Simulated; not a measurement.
# TiSi (Amm2): notebook, part 2 of 2

Earlier steps stand in the parts before.

### Step 7. Single point, r2SCAN0 form with a typed share of exact exchange

Input file input.yaml:

```yaml
crystal:
  lattice:
    - [3.798949, 0.0, 0.0]
    - [0.0, 1.806697, 2.139481]
    - [0.0, -1.806697, 2.139481]
  atoms:
    - { symbol: Ti, position: [0.0, 0.044836, 0.044836] }
    - { symbol: Si, position: [0.5, 0.556664, 0.556664] }
hamiltonian:
  xc: { exchange: r2scan, correlation: r2scan, exx: { coeff: 0.5 } }
  pseudopotentials: { kind: paw }
kpoints:
  mp_grid: { grid: [4, 6, 6] }
scf:
  occupations: { method: fermi_dirac, width: 0.05 }
output:
  forces: true
  stress: true
  eigenvalues: true
```

Potentials or basis: built-in PAW.

On the command line:

```bash
$ dft run input.yaml --threads 2 --pin off --max-ram 5632MiB --backend cpu --events-out ev --progress --plain --runs-dir out
```

The program printed:

```text
Warning: output.stress: scf.convergence.dr2_threshold = 1e-7 eV (the SCF's general default) is looser than the 2e-10 eV advised for a printed stress (1e-10 eV for each atom of the cell: 2). What an SCF threshold leaves in a stress goes as its square root, and in the free energy as the threshold itself, and one threshold admits the most on a small cell: of the crystals measured, under no hybrid functional and no lock of the moments, on runs that ended without the residual-converged pass, on stresses that held no estimate of that error, the worst erred by over 100 MPa in a component at 1e-7 eV an atom and by under 5 at 1e-10. Set scf.convergence.dr2_threshold to 2e-10 eV or tighter. The threshold is an SCF's pass mark: one that does not reach it within its budget of iterations ends unconverged, or closes short of it on a stop that the run arms, and scf.convergence.dr2_threshold's page says what that costs each kind of run
Warning: output.stress: scf.exx.energy_threshold = 1e-6 eV is looser than the 2e-8 eV advised for a stress under a hybrid functional (1e-8 eV for each atom of the cell: 2). Every SCF of the exchange loop can meet its threshold on dr2 while the loop round them stops early: no threshold on dr2 bounds what that leaves in the stress. Set scf.exx.energy_threshold to 2e-8 eV or tighter. The threshold is the loop's pass mark: a loop that does not reach it within its budget of cycles ends unconverged, and scf.exx.energy_threshold's page has the law
Warning: RAYON_NUM_THREADS=2 ignored (pool sized by the plan → 2); use --threads N
Engine: dft, aarch64-unknown-linux-gnu
Pseudopotentials: kind: paw
Pseudopotential: Ti, paw, valence charge 12, recommended cutoff 500 eV (meta_gga), Ti.paw
Pseudopotential: Si, paw, valence charge 4, recommended cutoff 500 eV (meta_gga), Si.paw
Functional definition: unnamed
  parameter a_1 = 0.5
  exchange = (1 - a_1)*r2scan_x + a_1*exact_x
  correlation = r2scan_c
Crystal: 2 atoms, lattice volume = 29.369 Å³
Basis set: ecut = 500 eV, 741 PW (Γ), exchange–correlation on 120×96×96 points (64 copies of the dense FFT grid, shifted against one another)
Bands: 12, of which v1, the nominal top of the filled ones, is band 8 counted from 1 (7 counted from 0)
Symmetry: 4 space group operations
Space group: Amm2 (ITA 38), of the structure as read, at distance tolerance 3.1e-5 Å
k-points: 39 of 144 (time reversal used)
Non-local potential: Ti, projectors of the file, l = 0: 3, l = 1: 2, l = 2: 3, l = 3: 1
Non-local potential: Si, projectors of the file, l = 0: 2, l = 1: 2, l = 2: 2
PAW form: soft (Blöchl's): semilocal exchange-correlation on the pseudo side does not see the compensation charge
PAW frozen core: Ti, regenerated for the run's functional, and the local potential with it (the file was generated under x = pbe(κ = 0.804, μ = 0.2195149727645171), c = pbe(β = 0.06672455060314922))
PAW frozen core: Si, regenerated for the run's functional, and the local potential with it (the file was generated under x = pbe(κ = 0.804, μ = 0.2195149727645171), c = pbe(β = 0.06672455060314922))
PAW one-centre angular grid: Ti, 590 points (default); XC on 160 Gauss nodes
PAW one-centre angular grid: Si, 302 points (default); XC on 160 Gauss nodes
Initial density: superposition of atomic densities (neutral atoms: chi_scale 0, normalization atom), corrected by the library's trained network
Initial wavefunctions: pseudopotential atomic-orbital guess
Functional: x = r2scan, c = r2scan; τ floored in thin density (d = 2e-4 eV/Å³), warm-up for x = 0.5 r2scan + 0.5 exact, c = r2scan; τ floored in thin density (d = 2e-4 eV/Å³)
SCF iter   1: F=—  HF=-3144.460956 eV  |F-HF|=—  |Δ(HF+E_count)|=         —  Δρ=1.28e-2  dr2=4.03e-2  dr2_τ=2.19e-2  ethr=1.77e-3  ⟨swp⟩=5.5  Hψ=2035  notcnv=0
preconditioner: auto → none  [metal: Δε(μ)=0.019 eV  Ē_g=6.728 eV  σ=0.050 eV  W_gap=0.10  n_scr=6 (ndim 8)  ℏωp=19.4 eV  f_vac=0.000  D(μ)=1.11/eV (n_scr^D=6)  sad-step TF]
SCF iter   2: F=—  HF=-3144.501863 eV  |F-HF|=—  |Δ(HF+E_count)|=   4.09e-2  Δρ=4.84e-3  dr2=4.40e-3  dr2_τ=6.07e-4  ethr=2.52e-4  ⟨swp⟩=4.6  Hψ=1474  notcnv=0  defer=3
SCF iter   3: F=—  HF=-3144.502461 eV  |F-HF|=—  |Δ(HF+E_count)|=   5.97e-4  Δρ=2.13e-3  dr2=9.15e-4  dr2_τ=4.29e-5  ethr=2.75e-5  ⟨swp⟩=3.0  Hψ=913  notcnv=0  defer=3
SCF iter   4: F=—  HF=-3144.502793 eV  |F-HF|=—  |Δ(HF+E_count)|=   3.33e-4  Δρ=7.66e-4  dr2=1.90e-4  dr2_τ=1.31e-5  ethr=5.72e-6  ⟨swp⟩=3.5  Hψ=1025  notcnv=0  defer=3
iter 5 solved again at ethr=2.51e-8 eV; its pass at ethr=1.19e-6 eV (dr2=4.01e-6 eV) is discarded
SCF iter   5: F=—  HF=-3144.502794 eV  |F-HF|=—  |Δ(HF+E_count)|=   9.05e-7  Δρ=1.56e-4  dr2=2.57e-6  dr2_τ=2.50e-7  ethr=2.51e-8  ⟨swp⟩=4.3  Hψ=1987  notcnv=0
eigensolver tolerance schedule: the retry pair's looser diagonalisation over-reported the residual by 0.56 of it (diagonalisation noise at 0.58 of the residual, at the tolerance the schedule requests for it); recorded, not acted on — ethr = c·dr2/N_el stays at c = 1.0e-1
[... 65 lines left out ...]
SCF iter  10: F=—  HF=-3141.454728 eV  |F-HF|=—  |Δ(HF+E_count)|=   6.17e-9  Δρ=1.49e-6  dr2=1.02e-9  dr2_τ=3.50e-11  ethr=9.56e-12  ⟨swp⟩=4.4  Hψ=1570  notcnv=0
SCF iter  11: F=-3141.454728 eV  HF=-3141.454728 eV  |F-HF|=5.50e-11  |Δ(HF+E_count)|=  3.20e-10  Δρ=4.46e-7  dr2=1.15e-10  dr2_τ=2.06e-12  ethr=4.33e-12  ⟨swp⟩=4.1  Hψ=1051  notcnv=0  defer=3
SCF 6 converged in 11 iterations: F = -3141.454728 eV  dr2 = 1.15e-10
  Residual-converged pass: ⟨swp⟩=3.0  Hψ=1023  notcnv=0  max |occ|·‖R‖ = 2.7e-7 eV (tolerance 2.7e-7 eV)  dr2=1.17e-10  dr2_τ=2.16e-12  dr2_onsite=7.19e-12  max |Δocc| = 8.9e-16
hybrid outer 5: dexx = +5.239e-4 eV, tail = 1.82e-5 eV, Δε = 4.46e-2 eV (about 1.29e-2 eV left of the loop's levels), ΔF = 2.04e-3 eV/Å (tail 7.36e-4)
Frozen-core exchange: fock
SCF iter   1: F=—  HF=-3141.454733 eV  |F-HF|=—  |Δ(HF+E_count)|=         —  Δρ=9.66e-6  dr2=1.70e-8  dr2_τ=4.18e-9  ethr=3.11e-8  ⟨swp⟩=3.9  Hψ=1156  notcnv=0
preconditioner: auto → none  [insulator: Δε(μ)=1.227 eV  Ē_g=10.440 eV  σ=0.050 eV  W_gap=1.00  n_scr=6 (ndim 8)  ℏωp=19.4 eV  f_vac=0.000  D(μ)=0.00/eV (n_scr^D=0)]
SCF iter   2: F=—  HF=-3141.454733 eV  |F-HF|=—  |Δ(HF+E_count)|=   6.42e-8  Δρ=6.98e-6  dr2=7.72e-9  dr2_τ=7.45e-10  ethr=3.68e-11  ⟨swp⟩=4.4  Hψ=1408  notcnv=0  defer=1
SCF iter   3: F=—  HF=-3141.454733 eV  |F-HF|=—  |Δ(HF+E_count)|=   1.76e-8  Δρ=2.07e-6  dr2=8.87e-10  dr2_τ=4.25e-11  ethr=2.07e-11  ⟨swp⟩=4.7  Hψ=1199  notcnv=0  defer=1
SCF iter   4: F=-3141.454733 eV  HF=-3141.454733 eV  |F-HF|=1.53e-10  |Δ(HF+E_count)|=  3.95e-10  Δρ=6.92e-7  dr2=2.36e-10  dr2_τ=5.56e-12  ethr=3.45e-12  ⟨swp⟩=3.9  Hψ=1174  notcnv=0  defer=5
SCF 7 converged in 4 iterations: F = -3141.454733 eV  dr2 = 2.36e-10
  Residual-converged pass: ⟨swp⟩=3.0  Hψ=976  notcnv=0  max |occ|·‖R‖ = 2.6e-7 eV (tolerance 2.7e-7 eV)  dr2=2.36e-10  dr2_τ=5.60e-12  dr2_onsite=1.44e-11  max |Δocc| = 2.7e-14
hybrid outer 6: dexx = +1.682e-7 eV, tail = 2.19e-9 eV, Δε = 6.35e-4 eV (about 5.49e-5 eV left of the loop's levels), ΔF = 1.06e-3 eV/Å (tail 2.00e-4)
hybrid SCF converged: 6 outer / 37 inner (+8 warm-up), last move |dexx| = 1.68e-7 eV, tail = 2.19e-9 eV
Stability not checked: this state was not tested for a lower state beside it, because the functional holds exact exchange (a hybrid, or Hartree-Fock), whose exchange loop this test does not read (fock_operator; see scf.lower_state_search)
Free energy (F): -3141.454733 eV
Frozen-core exchange: fock
Harris-Foulkes:  -3141.454733 eV  (|F-HF|=1.53e-10)
Internal energy: -3141.454733 eV  (E = F + TS)
E sigma→0 (E₀):  -3141.454733 eV
Entropy (-TS):   -0.000000 eV (-0.000 meV/atom)
Fermi energy:    13.562403 eV
--- Per-component energies (eV) ---
  E_band       = -213.520268
  E_kinetic    = 316.089139
  E_local      = -942.633258  (includes V_loc(G=0)·N_el)
  E_nonlocal   = 27.611292
  E_hartree    = 401.347333
  E_xc         = -82.301022
  E_vxc        = -98.689094  (∫ρ·V_xc dr)
  E_exx        = -103.529046  (= α·E_x^exact, valence–valence)
  E_paw        = -1533.126744  (= ΣΔE_a)
  E_vpaw       = -115.014392  (= ΣTr[D̂ρ^β])
  E_aug_tail   = 0.000095  (compensation charges beyond the density's cutoff)
  E_vtau       = 3.478953  (kinetic-family band-sum trace: ∫τ·v_τ [+ j·A + Jᵃ·Aᵃ] dr)
  E_ewald      = -1224.356707
  E_core_change = -0.555814  (= ΣΔE_core)
  E_smearing   = -0.000000  (= −TS)
  E_closure    = -0.000000  (closes the sum)
  Σ components = -3141.454733   (vs F -3141.454733, Δ=-4.55e-13)
--- Forces (eV/Å), atoms counted from 1 ---
  atom   1  Ti    -0.00000000     0.00000000     0.02840229
  atom   2  Si     0.00000000    -0.00000000    -0.02847602
  max |Σ_I F_I| component: 7.37e-5 eV/Å
--- Stress (GPa, compression-positive) ---
       -3.056643      -0.000000      -0.000000
       -0.000000      -5.431563       0.000000
       -0.000000       0.000000      -7.391560
  P = ⅓ Tr σ = -5.2933 GPa (-52.933 kbar)
--- Band table (eV; the first three rows and the last of 39) ---
  k-point 0: bands = ["-54.5180", "-27.3494", "-26.8132", "-26.6987", "-2.5658", "9.1189", "9.9028", "9.9980", "17.2132", "18.6938", "19.4553", "20.5775"]
  k-point 1: bands = ["-54.4970", "-27.3195", "-26.9492", "-26.7356", "-1.8787", "9.6151", "9.6283", "9.9105", "17.7073", "17.8403", "18.6794", "18.6855"]
  k-point 2: bands = ["-54.4562", "-27.2880", "-27.2624", "-26.7286", "0.1022", "7.3220", "9.0950", "10.5004", "17.5069", "18.1046", "18.4507", "19.3041"]
  k-point 38: bands = ["-54.3598", "-27.3945", "-27.2500", "-27.2132", "6.4119", "7.8415", "8.3303", "8.5320", "16.8497", "17.2495", "17.8440", "19.3816"]
```

It took 42 s on 2 threads of Arm Neoverse V2, shared host; peak memory 1.1 GiB.

What came out:

```
Free energy   : -3141.4547 eV
Pressure      : -5.3 GPa
Largest force : 0.028 eV/Å
```

Forces on the atoms (eV/Å):
```
Ti   0.000  0.000  0.028
Si   0.000  0.000 -0.028
```

Stress tensor (GPa, compression positive):
```
-3.06  0.00  0.00
 0.00 -5.43  0.00
 0.00  0.00 -7.39
```

Levels at points of the mesh, in eV from the Fermi level:
```csv
k point,band 6,band 7,band 8,band 9,band 10,band 11
"(0.00, 0.00, 0.00)",-4.44,-3.66,-3.56,3.65,5.13,5.89
"(0.00, 0.00, -0.50)",-9.49,-4.73,-2.76,4.38,5.00,6.16
"(0.00, -0.50, -0.50)",-6.12,-2.84,-2.01,-0.71,0.76,4.12
"(-0.50, 0.00, 0.00)",-9.94,-3.19,1.61,1.80,4.05,6.09
"(-0.50, 0.00, -0.50)",-7.48,-5.09,-4.07,3.18,4.21,4.67
"(-0.50, -0.50, -0.50)",-5.72,-5.23,-5.03,3.29,3.69,4.28
```

Caveat: the k mesh is coarse (spacing up to 0.41 Å⁻¹), so the values aren't converged, least of all with exact exchange; the PAW data sets come from PBE, with cores solved anew for the run's functional, which leaves a small shift of forces and pressure; the thresholds are loose for stress.

### Step 8. Summary

| level | share of exact exchange | gap on the mesh (eV) | pressure (GPa) | largest force (eV/Å) |
| --- | --- | --- | --- | --- |
| r2SCAN0 form with a typed share of exact exchange | 0 | none | -1.9 | 0.04 |
| r2SCAN0 form with a typed share of exact exchange | 0.1 | none | -2.6 | 0.04 |
| r2SCAN0 form with a typed share of exact exchange | 0.15 | none | -3.1 | 0.04 |
| r2SCAN0 | 0.25 | none | -3.7 | 0.04 |
| r2SCAN0 form with a typed share of exact exchange | 0.35 | - | -4.4 | 0.03 |
| r2SCAN0 form with a typed share of exact exchange | 0.5 | - | -5.3 | 0.03 |

Alike in all rows: task single point; potentials or basis built-in PAW; no spin polarisation; cell as given; k mesh 4 × 6 × 6; cutoff (eV) 500; smearing fermi-dirac 0.05 eV; the mesh is coarse, so values aren't converged.

Caveats: all runs use coarse meshes; the PAW data sets come from PBE, with cores solved anew for the run's functional, which leaves a small shift of forces and pressure; the thresholds are loose for stress (some runs).

Absolute energies hang on the potentials; compare differences alone.
